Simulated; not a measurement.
Bands of I

```yaml
crystal:
  lattice:
    - [0.00000, 2.36560, 3.90984]
    - [2.19225, 0.00000, 3.90984]
    - [2.19225, 2.36560, 0.00000]
  atoms:
    - { symbol: I, position: [0.00000, 0.00000, 0.00000] }
```

The cell is the one relaxed in the Materials Project (mp-1180981), not relaxed further here; entries there can be hypothetical.

Spin–orbit coupling is left out, though it moves levels of the heavy atoms by tenths of an eV or more.

The calculation used an electronic-structure code, DFT, r2SCAN, all-electron LAPW, scalar-relativistic.

Settings: a Γ-centred 14×14×14 k mesh, Fermi–Dirac smearing of 0.03 eV, basis error target 0.5 meV/atom, no spin polarisation.

Points in fractions of the reciprocal vectors of this cell: Γ (0, 0, 0), Y (0.5, 0, 0.5), C0 (0.5, 0.114, 0.614), A0 (0.5, 0.886, 0.386), Z (0.5, 0.5, 0), B0 (0.95, 0.5, 0.45), D0 (0.05, 0.5, 0.55), T (0, 0.5, 0.5), G0 (0.138, 0.638, 0.5). The path joins them by straight lines in the order Γ–Y–C0–A0–Z–B0–D0–T–G0; legs that retrace an earlier one aren't tabulated. Energies are in eV from the Fermi level.

List the levels at C0 between -14 and 8 eV.

-11.92, -4.29, -3.61, -1.31, 5.70, 7.23.

List the levels at D0 between -14 and 8 eV.

-11.57, -4.28, -4.01, -1.11, 4.42, 6.26.

List the levels at T between -14 and 8 eV.

-11.47, -4.40, -4.08, -0.97, 4.24, 6.10.

What is the band gap?

none: with an odd electron count and no spin polarisation the bands can't all be full, a metal in this set-up (spin order or a larger cell could open a gap).

Run time: the run behind this took 40 s on one thread of Arm Neoverse V1, with a peak memory of 0.59 GiB. Launch command: `dft run input.yaml --threads 1 --pin off --max-ram 2048MiB --backend cpu --events-out ev --progress --plain --runs-dir out`. The host was shared, and the program was a development build.
